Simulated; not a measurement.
# What moves the field gradients of BaPb2C2O6F2?

Cell of run 1: a Materials Project structure (computed, not necessarily an observed phase).

Space group R-3m:H (No. 166); a = 5.2488, c = 24.0514 Å, γ = 120.00°.

```
site  Wyckoff  site symmetry       x       y       z
  Ba       3a            -3m  0.0000  0.0000  0.0000
  Pb       6c             3m  0.0000  0.0000  0.2166
   C       6c             3m  0.0000  0.0000  0.4298
   O      18h             .m  0.8571  0.1429  0.4306
   F       6c             3m  0.0000  0.0000  0.3098
```

One atom of each set is listed; the run and its k-mesh use a cell of 13 atoms with edges of 8.57, 8.57, 8.57 Å.

All runs are DFT with the program (plane waves and PAW, scalar-relativistic unless spin–orbit coupling is named, Γ-centred meshes, Fermi–Dirac smearing where given) in this cell.

Run 1: PBE, atoms as given; 420 eV, 5×5×5 k-points, smearing 0.02 eV.
Run 2: r2SCAN, atoms as given; 500 eV, 5×5×5 k-points, smearing 0.02 eV.
Run 3: PBE with spin–orbit coupling, atoms as given; 420 eV, 5×5×5 k-points, smearing 0.02 eV.

| run | Ba V_zz (η) | Pb V_zz (η) | C V_zz (η) | O V_zz (η) | F V_zz (η) |
| --- | --- | --- | --- | --- | --- |
| 1 | -4.77 (0.00) | -16.55 (0.00) | 2.53 (0.00) | 10.70 (0.67) | 5.95 (0.00) |
| 2 | -5.28 (0.00) | -18.47 (0.00) | 3.04 (0.00) | 11.23 (0.68) | 5.81 (0.00) |
| 3 | ? | ? | ? | ? | ? |

V_zz in 10²¹ V/m².

Problem. Estimate the row of run 3.

Solution. Ba: -4.91 (0.00); Pb: -16.57 (0.00); C: 2.52 (0.00); O: 10.65 (0.64); F: 6.44 (0.00). It lies nearest to run 1, from whose tensors on these sites it differs by 0.49 at most (largest principal value of the difference, on F). Taken one at a time, the functional (r2SCAN with its higher cutoff) moves the tensors on these sites by up to 1.92 (largest principal value of the change, on Pb), spin–orbit coupling by 0.49 (F).

In run 2 the atoms aren't at the calculated equilibrium (largest force 0.69 eV/Å).

Cost: 3 timed runs behind this (inputs of 13 atoms) needed 24 s to 3.9 min of wall time each, on one thread of Arm Neoverse V1. Launch command: `dft run input.yaml --threads 1 --pin off --max-ram 2560MiB --backend cpu --events-out ev --progress --plain --runs-dir out`. The hosts were shared with other jobs. The program was a development build.
